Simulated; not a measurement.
**What moves the pressure of ScBi?**

```yaml
crystal:
  lattice:
    - [0.00000, 3.01210, 3.01210]
    - [3.01210, 0.00000, 3.01210]
    - [3.01210, 3.01210, 0.00000]
  atoms:
    - { symbol: Sc, position: [0.50000, 0.50000, 0.50000] }
    - { symbol: Bi, position: [0.00000, 0.00000, 0.00000] }
```

Atom numbers follow the list: Sc1, Bi2.

The cell is the one relaxed in the Materials Project (mp-570632), not relaxed further here; entries there can be hypothetical.

The calculation used DFT, r2SCAN, all-electron LAPW, scalar-relativistic.

Numerical set-up: a Γ-centred 10×10×10 k mesh, Fermi–Dirac smearing of 0.08 eV, basis error target 0.5 meV/atom, no spin polarisation.

Spin–orbit coupling is off unless a change turns it on.

In this reference run the pressure is -0.4 GPa (positive in compression). Each change below is made alone, on the same k mesh, with fractional coordinates held unless an atom is moved; x, y and z are the Cartesian axes.

(1) Order the changes by the shift of the pressure, most negative first.
A. atom 2 (Bi) moved by (0.0849, 0.0849, 0.0000) Å
B. xy engineering shear strain of +1 %
C. volume scaled by 0.98
D. volume scaled by 1.02

Results:

(1) D (-1.2 GPa), B (0.0 GPa), A (+0.3 GPa), C (+1.3 GPa).

Run times: 5 timed runs behind this (inputs of 2 atoms) took 18 to 98 s of wall time each (median 24 s), on one thread (processor not recorded). The program was a development build.
